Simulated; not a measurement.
GaP with Te replacing P: Gradients around a point defect

Defect: Te replacing P, cell charge +1, 54 atoms; a supercell of GaP (zinc blende type, F-43m) built from a structure deposited in the COD, with the ions relaxed around the defect (PBE).

Space group F-43m (No. 216); a = 16.3515 Å.

```
site  Wyckoff  site symmetry       x       y       z
 Ga1      16e            .3m  0.4074  0.0926  0.4074
 Ga3      24g           2.mm  0.7500  0.0838  0.7500
 Ga5      48h            ..m  0.7511  0.9170  0.5830
Ga14       4d           -43m  0.7500  0.7500  0.7500
Ga18      16e            .3m  0.0834  0.5834  0.9166
  Te       4a           -43m  0.5000  0.0000  0.5000
 P29      48h            ..m  0.6682  0.9989  0.6682
 P32      16e            .3m  0.8332  0.8332  0.6668
 P36      16e            .3m  0.1666  0.6666  0.8334
 P42      24f           2.mm  0.0000  0.6662  0.0000
```

One atom of each set is listed; the run and its k-mesh use a cell of 54 atoms with edges of 11.56, 11.56, 11.56 Å.

The numbers come from a DFT calculation (PBE, plane waves and PAW (field gradients read without the response of the frozen cores, which leaves them typically 4 to 6 % off), scalar-relativistic, 420 eV cutoff, Γ-centred 3×3×3 k-points, Fermi–Dirac smearing 0.01 eV, cell charge +1).

V_zz is the principal component of the electric field gradient with the largest magnitude, η = (V_xx − V_yy)/V_zz and C_Q = eQV_zz/h.

Moments used: Q(69Ga) = 171.0 mb. A dash for C_Q marks nuclei without such a moment.

(1) List the sites by distance from the defect with their parameters.

Answers

(1) The run is not spin-polarised.

| site | atoms alike | distance (Å) | to the next image (Å) | V_zz (10²¹ V/m²) | η | C_Q (MHz) |
| --- | --- | --- | --- | --- | --- | --- |
| Te | 1 | 0.00 | 11.56 | 0.00 | – | – |
| Ga1 | 4 | 2.62 | 9.54 | 8.32 | 0.00 | 34.4 |
| P29 | 12 | 3.89 | 7.67 | 0.86 | 0.54 | – |
| Ga5 | 12 | 4.53 | 8.06 | -0.78 | 0.36 | -3.24 |
| P42 | 6 | 5.46 | 8.62 | -0.14 | 0.95 | – |
| Ga3 | 6 | 5.94 | 5.94 | -0.31 | 0.32 | -1.29 |
| P36 | 4 | 6.68 | 6.68 | -0.068 | 0.00 | – |
| P32 | 4 | 6.68 | 6.68 | -0.10 | 0.00 | – |
| Ga18 | 4 | 7.08 | 7.08 | -0.025 | 0.00 | -0.105 |
| Ga14 | 1 | 7.08 | 7.08 | 0.00 | – | 0 |

In the pure host every site is cubic and has no gradient, so all of these come from the defect and its images; values under about 0.05 can also be noise of the relaxation.

The impurity has 4 Ga at 2.62 Å.

The defect repeats with the cell of 54 atoms, so it feels its images. Ga3, P36, P32, Ga18 and Ga14 lie about as near to a second image as to the first, so V_zz and η there (zeros too) aren't those beside a lone defect. The relaxation keeps the site symmetry -43m of the start, so the impurity can't leave its site; a start off the site could end lower. A uniform background compensates the cell's charge. Without spin–orbit coupling the gradients at and beside Te can be off by some per cent, at some sites by more. Where η is near 1 the sign of V_zz means little.

Timing: the run behind this (54 atoms in its input) needed 3.4 min of wall time on 4 threads of Intel Xeon Platinum 8259CL (Skylake/Cascade Lake), with a peak memory of 6.6 GiB. The command was `dft run input.yaml --threads 4 --pin off --max-ram 8192MiB --backend cpu --events-out ev --progress --plain --runs-dir out`. The machine was shared, so the time is rough. The program was a development build.
